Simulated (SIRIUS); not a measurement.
BP under changes of volume

One of the cells (11.643 Å³/atom); the others are scaled copies at fixed shape and fractional positions:

```xyz
4
Lattice="3.1883 0.0000 0.0000 -1.5942 2.7612 0.0000 0.0000 0.0000 5.2901" Properties=species:S:1:pos:R:3 pbc="T T T"
P     0.0000    1.8408    1.9816
P     1.5942    0.9204    4.6267
B     0.0000    1.8408    0.0022
B     1.5942    0.9204    2.6472
```

Measurements of this composition are mostly on another form, of space group No. 216.

```yaml
Program: SIRIUS 7.12.0
Functional: PBEsol
Potentials_or_basis: all-electron FP-LAPW
Cutoff: 242 eV
Basis: apw+lo standard
k_mesh: 10 × 10 × 5
Occupations: fermi-dirac, width 0.05 eV
Spin: no spin polarisation
```

```csv
volume (Å³/atom),energy over the lowest point (meV/atom),gap on the mesh (eV)
10.944,17.28,0.75
11.177,5.90,0.84
11.410,0.32,0.93
11.643,0.00,1.02
11.876,4.48,1.09
12.108,?,?
12.341,26.04,1.15
```

**Question.** What does the run at 12.108 Å³/atom give?

**Answer.** Energy over the lowest point 13.30 meV/atom; gap on the mesh 1.12 eV.

Worked out: A Birch-Murnaghan fit of order 3 (a polynomial in V^(-2/3)) to the other rows has its minimum at 11.54 Å³/atom with B0 = V·E''(V) = 170 GPa and B' = 3.7 at fixed shape and positions, which overstates the stiffness. It gives 13.26 meV/atom at 12.108 Å³/atom, against the run's 13.30. A parabola through the other rows of the gap, of slope 2.05 eV per unit of ln V there, gives 1.12 eV, against the run's 1.12.

Energies are extrapolated to zero smearing.

Caveats: an odd mesh through Γ misses points on the zone boundary, where band edges often lie.

Timing: 7 timed runs behind this (PBEsol equation of state; inputs of 4 atoms) took 97 s to 1.9 min of wall time each (median 1.8 min), on one thread of Arm Neoverse V2. The hosts were shared, so the times are rough.
